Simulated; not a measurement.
**Review of an SCF result for ThMn2Si2**

System: ThMn2Si2, an experimental structure (space group I4/mmm); the cell holds 5 atoms. Source: COD entry 1537717, which need not be the ambient phase.

Theory: DFT, PBE, PAW, plane waves, scalar-relativistic.

```yaml
crystal:
  lattice:
    - [-1.999, 1.999, 5.2225]
    - [1.999, -1.999, 5.2225]
    - [1.999, 1.999, -5.2225]
  atoms:
    - { symbol: Si, position: [0.3786, 0.3786, 0.0] }
    - { symbol: Si, position: [0.6214, 0.6214, 0.0] }
    - { symbol: Th, position: [0.0, 0.0, 0.0] }
    - { symbol: Mn, position: [0.75, 0.25, 0.5], spin: 4.5 }
    - { symbol: Mn, position: [0.25, 0.75, 0.5], spin: -4.5 }
magnetization:
  spin_polarized: true
hamiltonian:
  xc: pbe
  pseudopotentials: { kind: paw }
basis:
  ecutwfc: 420
kpoints:
  mp_grid: { grid: [6, 6, 8] }
scf:
  occupations: { method: fermi_dirac, width: 0.05 }
  lower_state_search: "off"
output:
  forces: true
  stress: true
```

The run was started with:
```sh
dft run input.yaml --threads 2 --pin off --max-ram 5120MiB --backend cpu --events-out ev --progress --plain --runs-dir out
```

Wall time and machine: 39 s on 2 threads of Intel(R) Xeon(R) Platinum 8259CL CPU @ 2.50GHz (Skylake/Cascade Lake), with other jobs on the host, peak memory 0.72 GiB.

The end of the output:

```
SCF converged after 14 iterations
Magnetization: 0.0001 μB (25.0001 up, 24.9999 down)
Absolute magnetization: 5.0579 μB (∫|ρ↑−ρ↓|, with the PAW one-centre terms)
Spin contamination: 1.9915 ħ² per cell (⟨S²⟩ above its minimum at these occupations)
Per-site moments (μB) at R_I (Å): [(3.6828e-7, 0.9934), (3.6828e-7, 0.9934), (2.1260e-6, 1.2780), (2.1171, 0.9934), (-2.1170, 0.9934)]
Free energy (F): -22305.707796 eV
Harris-Foulkes:  -22305.707796 eV  (|F-HF|=4.24e-9)
Internal energy: -22305.651454 eV  (E = F + TS)
E sigma→0 (E₀):  -22305.679625 eV
Entropy (-TS):   -0.056343 eV (-11.269 meV/atom)
Fermi energy:    14.731921 eV
--- Forces (eV/Å), atoms counted from 1 ---
  atom   1  Si    -0.00006424    -0.00006401    -0.12531514
  atom   2  Si     0.00006401     0.00006424     0.12531514
  atom   3  Th     0.00000010    -0.00000010     0.00000000
  atom   4  Mn     0.00060773    -0.00060773     0.00000000
  atom   5  Mn    -0.00060746     0.00060746     0.00000000
--- Stress (GPa, compression-positive) ---
        1.701850       0.004244      -0.001442
        0.004244       1.701850      -0.001442
       -0.001442      -0.001442      -1.693548
  P = ⅓ Tr σ = 0.5701 GPa (5.701 kbar)
```

The mesh has less symmetry than the lattice, which lowers the symmetry of the run.

Site moments are taken inside atomic spheres and don't add up to the total.

Q: The run converged. Is this the lowest state of the cell, and if not, what lies lower and how is it reached?

A: No. A state 62.4 meV/atom (0.312 eV per cell) lower exists in this cell: ferromagnetic, site moments Mn4 1.89, Mn5 1.89 μB, total 3.81 μB per cell, no gap on the k-mesh. It was reached from: parallel moments, default search for lower states [Mn4 4.50, Mn5 4.50 μB]; spin on, no moments given (the program may seed its own), plain SCF. The wrong state matters: the pressure is -1.3 GPa there against 0.6 GPa here, and forces differ by up to 0.12 eV/Å (largest force 0.25 there, 0.13 eV/Å here). “Lowest” means lowest among the runs made in this cell.
